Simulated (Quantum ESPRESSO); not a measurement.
# ZrS2 in Quantum ESPRESSO: notebook, part 2 of 4

Quantum ESPRESSO 7.5. Earlier steps stand in the parts before.

### 3 Work function, PBE

The input, pw.in:

```
&CONTROL
  calculation = 'scf'
  prefix = 'pwscf'
  outdir = './tmp'
  pseudo_dir = './pseudo'
  tprnfor = .true.
  disk_io = 'low'
/
&SYSTEM
  ibrav = 0
  celldm(1) = 8
  nat = 6
  ntyp = 2
  ecutwfc = 45
  ecutrho = 270
  nbnd = 33
  occupations = 'smearing'
  smearing = 'fd'
  degauss = 0.00367493
/
&ELECTRONS
  conv_thr = 6d-09
  electron_maxstep = 150
  mixing_beta = 0.3
  mixing_mode = 'local-TF'
/
ATOMIC_SPECIES
S     32.0600 S.GGA_PBE-JTH.UPF
Zr    91.2240 Zr.GGA_PBE-JTH.UPF
CELL_PARAMETERS alat
  0.8574630024087  -0.0000000000000   0.0000000000000
 -0.4287315012192   0.7425847428998   0.0000000000000
  0.0000000000000   0.0000000000000   5.6138188470564
ATOMIC_POSITIONS crystal
S      0.6666666667    0.3333333334    0.3155816549
Zr     0.0000000000    0.0000000000    0.3769231546
S      0.3333333333    0.6666666666    0.4382646543
S      0.6666666667    0.3333333334    0.5617353457
Zr     0.0000000000    0.0000000000    0.6230768454
S      0.3333333333    0.6666666666    0.6844183451
K_POINTS automatic
8 8 1 0 0 0
```

The input, pp_density.in:

```
&INPUTPP
  prefix = 'pwscf'
  outdir = './tmp'
  filplot = 'density.dat'
  plot_num = 0
/
&PLOT
  nfile = 1
  filepp(1) = 'density.dat'
  iflag = 3
  output_format = 6
  fileout = 'density.cube'
/
```

The input, pp_potential.in:

```
&INPUTPP
  prefix = 'pwscf'
  outdir = './tmp'
  filplot = 'potential.dat'
  plot_num = 11
/
&PLOT
  nfile = 1
  filepp(1) = 'potential.dat'
  iflag = 3
  output_format = 6
  fileout = 'potential.cube'
/
```

Potentials or basis: JTH 2.0 PBE.

Run with:

```
$ OMP_NUM_THREADS=1 mpirun -n 2 pw.x -nk 2 -in pw.in > pw.out
$ OMP_NUM_THREADS=1 mpirun -n 1 pp.x -in pp_density.in > pp_density.out
$ OMP_NUM_THREADS=1 mpirun -n 1 pp.x -in pp_potential.in > pp_potential.out
```

pw.out:

```text
This program is part of the open-source Quantum ESPRESSO suite
     for quantum simulation of materials; please cite
         "P. Giannozzi et al., J. Phys.:Condens. Matter 21 395502 (2009);
         "P. Giannozzi et al., J. Phys.:Condens. Matter 29 465901 (2017);
         "P. Giannozzi et al., J. Chem. Phys. 152 154105 (2020);
     in publications or presentations arising from this work. More details at

     file S.GGA_PBE-JTH.UPF: wavefunction(s)  3S 0S 3P 0P renormalized
     file Zr.GGA_PBE-JTH.UPF: wavefunction(s)  5S 5P 4D 0D renormalized
     Message from routine setup:
     using ibrav=0 with symmetry is DISCOURAGED, use correct ibrav instead
[... 6 lines left out ...]
     --------------------
     sticks:   dense  smooth     PW     G-vecs:    dense   smooth      PW
     Sum         871     583    163               136789    74777   11823

     Using Slab Decomposition

     bravais-lattice index     =            0
     lattice parameter (alat)  =       8.0000  a.u.
     unit-cell volume          =    1830.1630 (a.u.)^3
     number of atoms/cell      =            6
     number of atomic types    =            2
     number of electrons       =        48.00
     number of Kohn-Sham states=           33
     kinetic-energy cutoff     =      45.0000  Ry
     charge density cutoff     =     270.0000  Ry
     scf convergence threshold =      6.0E-09
     mixing beta               =       0.3000
     number of iterations used =            8  local-TF  mixing
     Exchange-correlation= SLA PW PBX PBC
                           (   1   4   3   4   0   0   0)

     celldm(1)=   8.000000  celldm(2)=   0.000000  celldm(3)=   0.000000
     celldm(4)=   0.000000  celldm(5)=   0.000000  celldm(6)=   0.000000

     crystal axes: (cart. coord. in units of alat)
               a(1) = (   0.857463  -0.000000   0.000000 )
               a(2) = (  -0.428732   0.742585   0.000000 )
               a(3) = (   0.000000   0.000000   5.613819 )

     reciprocal axes: (cart. coord. in units 2 pi/alat)
               b(1) = (  1.166231  0.673324 -0.000000 )
               b(2) = (  0.000000  1.346648 -0.000000 )
               b(3) = ( -0.000000 -0.000000  0.178132 )

     PseudoPot. # 1 for S  read from file:
     S.GGA_PBE-JTH.UPF
     Pseudo is Projector augmented-wave + core cor, Zval =  6.0
     Generated using ATOMPAW code
     Shape of augmentation charge: SINC**2
     Using radial grid of  999 points,  4 beta functions with:
                l(1) =   0
                l(2) =   0
                l(3) =   1
                l(4) =   1
     Q(r) pseudized with 0 coefficients

     PseudoPot. # 2 for Zr read from file:
     Zr.GGA_PBE-JTH.UPF
     Pseudo is Projector augmented-wave + core cor, Zval = 12.0
     Generated using ATOMPAW code
     Shape of augmentation charge: BESSEL
     Using radial grid of 1072 points,  6 beta functions with:
                l(1) =   0
                l(2) =   0
                l(3) =   1
                l(4) =   1
                l(5) =   2
                l(6) =   2
     Q(r) pseudized with 0 coefficients

     atomic species   valence    mass     pseudopotential
     S                 6.00    32.06000     S ( 1.00)
     Zr               12.00    91.22400     Zr( 1.00)

     12 Sym. Ops., with inversion, found

   Cartesian axes

     site n.     atom                  positions (alat units)
         1        S      tau(   1) = (   0.4287315   0.2475282   1.7716182  )
         2        Zr     tau(   2) = (   0.0000000   0.0000000   2.1159783  )
         3        S      tau(   3) = (  -0.0000000   0.4950565   2.4603384  )
         4        S      tau(   4) = (   0.4287315   0.2475282   3.1534805  )
         5        Zr     tau(   5) = (   0.0000000   0.0000000   3.4978405  )
         6        S      tau(   6) = (  -0.0000000   0.4950565   3.8422006  )

     number of k points=    10  Fermi-Dirac smearing, width (Ry)=  0.0037
                       cart. coord. in units 2pi/alat
        k(    1) = (   0.0000000   0.0000000   0.0000000), wk =   0.0312500
        k(    2) = (   0.0000000   0.1683310   0.0000000), wk =   0.1875000
        k(    3) = (   0.0000000   0.3366619   0.0000000), wk =   0.1875000
        k(    4) = (   0.0000000   0.5049929   0.0000000), wk =   0.1875000
        k(    5) = (   0.0000000  -0.6733238   0.0000000), wk =   0.0937500
        k(    6) = (   0.1457789   0.2524964   0.0000000), wk =   0.1875000
        k(    7) = (   0.1457789   0.4208274   0.0000000), wk =   0.3750000
        k(    8) = (   0.1457789   0.5891583   0.0000000), wk =   0.3750000
        k(    9) = (   0.2915578   0.5049929   0.0000000), wk =   0.1875000
        k(   10) = (   0.2915578   0.6733238   0.0000000), wk =   0.1875000

     Dense  grid:   136789 G-vectors     FFT dimensions: (  36,  36, 240)

     Smooth grid:    74777 G-vectors     FFT dimensions: (  30,  30, 192)

     Check: negative core charge=   -0.000006

     Initial potential from superposition of free atoms

     starting charge      47.9916, renormalised to      48.0000

     negative rho (up, down):  2.136E-01 0.000E+00
     Starting wfcs are   68 randomized atomic wfcs
     Checking if some PAW data can be deallocated...

     Self-consistent Calculation

     iteration #  1     ecut=    45.00 Ry     beta= 0.30
     Davidson diagonalization with overlap
     ethr =  1.00E-02,  avg # of iterations =  3.8

     negative rho (up, down):  2.338E-01 0.000E+00

     total energy              =    -880.39965466 Ry
     estimated scf accuracy    <       1.05964908 Ry

     iteration #  2     ecut=    45.00 Ry     beta= 0.30
     Davidson diagonalization with overlap
     ethr =  2.21E-03,  avg # of iterations =  1.0
[... 141 lines left out ...]
     iteration # 18     ecut=    45.00 Ry     beta= 0.30
     Davidson diagonalization with overlap
     ethr =  5.32E-11,  avg # of iterations =  1.7

     negative rho (up, down):  2.431E-01 0.000E+00

     End of self-consistent calculation

          k = 0.0000 0.0000 0.0000 (  9413 PWs)   bands (ev):

   -48.5080 -48.5080 -26.5851 -26.5847 -26.4179 -26.4179 -26.4178 -26.4178
   -12.2818 -12.1240 -11.1283 -10.9116  -3.8560  -3.2659  -2.3345  -2.3345
    -2.3118  -2.3118  -0.9996  -0.0653   0.2692   0.2692   0.3469   0.3469
     1.9967   1.9967   2.0162   2.0162   2.8134   3.0450   5.4524   5.4525
     5.6663

          k = 0.0000 0.1683 0.0000 (  9359 PWs)   bands (ev):
[... 17 lines left out ...]
   -48.4892 -48.4892 -26.6679 -26.6679 -26.5279 -26.5277 -26.4720 -26.4720
   -11.4091 -11.3126 -10.9902 -10.8965  -3.7226  -3.5812  -2.9662  -2.6015
    -2.1432  -2.1287  -2.0463  -1.7904  -0.9755  -0.7195  -0.5854  -0.4803
     1.4596   1.5548   3.6293   3.6636   3.8956   4.0164   5.6748   5.8558
     5.9342

          k = 0.0000-0.6733 0.0000 (  9324 PWs)   bands (ev):

   -48.4860 -48.4860 -26.7093 -26.7092 -26.5182 -26.5180 -26.4812 -26.4812
   -11.3672 -11.3113 -10.8029 -10.7412  -4.0813  -4.0201  -2.7278  -2.4008
    -2.1803  -2.0910  -2.0420  -1.9411  -1.1724  -0.6940  -0.6193  -0.5451
     1.3417   1.4470   3.8131   3.8186   4.1549   4.1603   5.8262   6.1090
     6.2799

          k = 0.1458 0.2525 0.0000 (  9337 PWs)   bands (ev):

   -48.4993 -48.4993 -26.5592 -26.5589 -26.5306 -26.5305 -26.4480 -26.4479
   -11.8295 -11.6801 -11.1522 -10.9946  -3.3725  -2.9476  -2.9053  -2.5959
    -2.2319  -2.2165  -1.4674  -1.3624  -0.8001  -0.7632  -0.2443   0.0654
     2.3444   2.4116   2.4930   2.5691   3.4995   3.7223   4.9148   5.1249
     5.1868
[... 27 lines left out ...]
   -48.4837 -48.4837 -26.6543 -26.6543 -26.5742 -26.5742 -26.5120 -26.5119
   -11.1086 -11.0758 -10.9155 -10.8973  -3.3944  -3.3865  -3.0275  -2.9491
    -2.4515  -2.3492  -1.7369  -1.6991  -1.6769  -1.5717  -1.1226  -1.0887
     2.5461   2.6147   3.4791   3.5799   3.6209   3.6918   5.3638   5.5257
     5.9990

     the Fermi energy is     0.8324 ev

!    total energy              =    -880.28722291 Ry
     total all-electron energy =      -880.287223 Ry
     estimated scf accuracy    <          2.5E-09 Ry
     smearing contrib. (-TS)   =      -0.00000040 Ry
     internal energy E=F+TS    =    -880.28722251 Ry

     The total energy is F=E-TS. E is the sum of the following terms:
     one-electron contribution =   -1642.97890462 Ry
     hartree contribution      =     832.62968084 Ry
     xc contribution           =     -52.38947931 Ry
     ewald contribution        =     593.94847816 Ry
     one-center paw contrib.   =    -611.49699758 Ry

     convergence has been achieved in  18 iterations

     negative rho (up, down):  2.431E-01 0.000E+00

     Forces acting on atoms (cartesian axes, Ry/au):

     atom    1 type  1   force =    -0.00000000   -0.00000000   -0.00708499
     atom    2 type  2   force =     0.00000000    0.00000000   -0.00161272
     atom    3 type  1   force =     0.00000000    0.00000000    0.00321401
     atom    4 type  1   force =     0.00000000    0.00000000   -0.00321401
     atom    5 type  2   force =    -0.00000000   -0.00000000    0.00161272
     atom    6 type  1   force =     0.00000000    0.00000000    0.00708499

     Total force =     0.011236     Total SCF correction =     0.000092

=------------------------------------------------------------------------------=
   JOB DONE.
=------------------------------------------------------------------------------=
```

It took 61 s on 2 MPI ranks of Intel Xeon 6975P-C (Granite Rapids), shared host; peak memory 0.74 GiB.

What came out:

- Free energy: -11976.9178 eV
- Largest force: 0.182 eV/Å
- Band gap on the k mesh: 0.99 eV, indirect (least direct gap 1.65 eV)
- Ionisation potential of the upper face: 6.35 eV
- Electron affinity of the upper face: 5.36 eV

Forces in eV/Å, atoms in the order of the input:
```
S    0.000  0.000 -0.182
Zr   0.000  0.000 -0.041
S    0.000  0.000  0.083
S    0.000  0.000 -0.083
Zr   0.000  0.000  0.041
S    0.000  0.000  0.182
```

Caveat: ionisation potential and electron affinity come from Kohn-Sham levels, which understate the gap.

(Continued in part 3 of 4.)
